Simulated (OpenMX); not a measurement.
A run of OpenMX 3.8.5 is set up as follows.

TiSe2.dat

```
System.CurrrentDirectory             ./
System.Name                          TiSe2
DATA.PATH                            ./DFT_DATA13
level.of.stdout                      1
level.of.fileout                     0
Species.Number                       2
<Definition.of.Atomic.Species
  Se  Se7.0-s3p2d1           Se_PBE13
  Ti  Ti7.0-s2p2d1           Ti_PBE13
Definition.of.Atomic.Species>

Atoms.Number                         3
Atoms.SpeciesAndCoordinates.Unit     FRAC
<Atoms.SpeciesAndCoordinates
    1  Se    0.6666666667    0.3333333333    0.7448000000   3.000  3.000
    2  Se    0.3333333333    0.6666666667    0.2552000000   3.000  3.000
    3  Ti    0.0000000000    0.0000000000    0.0000000000   6.000  6.000
Atoms.SpeciesAndCoordinates>

Atoms.UnitVectors.Unit               Ang
<Atoms.UnitVectors
     3.5360000000    0.0000000000    0.0000000000
    -1.7680000000    3.0622658278    0.0000000000
     0.0000000000    0.0000000000    6.0040000000
Atoms.UnitVectors>

scf.XcType                           GGA-PBE
scf.SpinPolarization                 off
scf.ElectronicTemperature            580.226
scf.energycutoff                     400.0
scf.maxIter                          100
scf.EigenvalueSolver                 band
scf.Kgrid                            9 9 5
scf.Mixing.Type                      rmm-diisk
scf.Init.Mixing.Weight               0.05
scf.Min.Mixing.Weight                0.001
scf.Max.Mixing.Weight                0.3
scf.Mixing.History                   25
scf.Mixing.StartPulay                8
scf.criterion                        1.0e-8
scf.stress.tensor                    on
MD.Type                              nomd
Band.dispersion                      on
Band.Nkpath                          9
<Band.kpath
   17   0.000000  0.000000  0.000000    0.500000  0.000000  0.000000  G M
   10   0.500000  0.000000  0.000000    0.333333  0.333333  0.000000  M K
   20   0.333333  0.333333  0.000000    0.000000  0.000000  0.000000  K G
    9   0.000000  0.000000  0.000000    0.000000  0.000000  0.500000  G A
   17   0.000000  0.000000  0.500000    0.500000  0.000000  0.500000  A L
   10   0.500000  0.000000  0.500000    0.333333  0.333333  0.500000  L H
   20   0.333333  0.333333  0.500000    0.000000  0.000000  0.500000  H A
    9   0.500000  0.000000  0.500000    0.500000  0.000000  0.000000  L M
    9   0.333333  0.333333  0.000000    0.333333  0.333333  0.500000  K H
Band.kpath>
```

Potentials or basis: OpenMX 2013 PBE set, Se7.0-s3p2d1, Ti7.0-s2p2d1, grid cutoff 400 Ry.

Command:

```console
$ openmx TiSe2.dat -nt 1 > TiSe2.std
```

**Question.** Predict the largest force.

**Answer.** 0.233 eV/Å.

**Question.** Estimate the Mulliken charges.

**Answer.** Se -0.18; Ti +0.36 e.

Forces on the atoms (eV/Å):
```
Se  -0.003  0.000 -0.233
Se   0.003  0.000  0.233
Ti   0.000  0.000  0.000
```

Caveat: the basis of atomic orbitals isn't converged, which shifts pressures, moduli and gaps.

Cost: a run of the PBE band structure behind this (3 atoms in its input) needed 73 s on one thread of Arm Neoverse V1. The host was shared, so the time is rough.
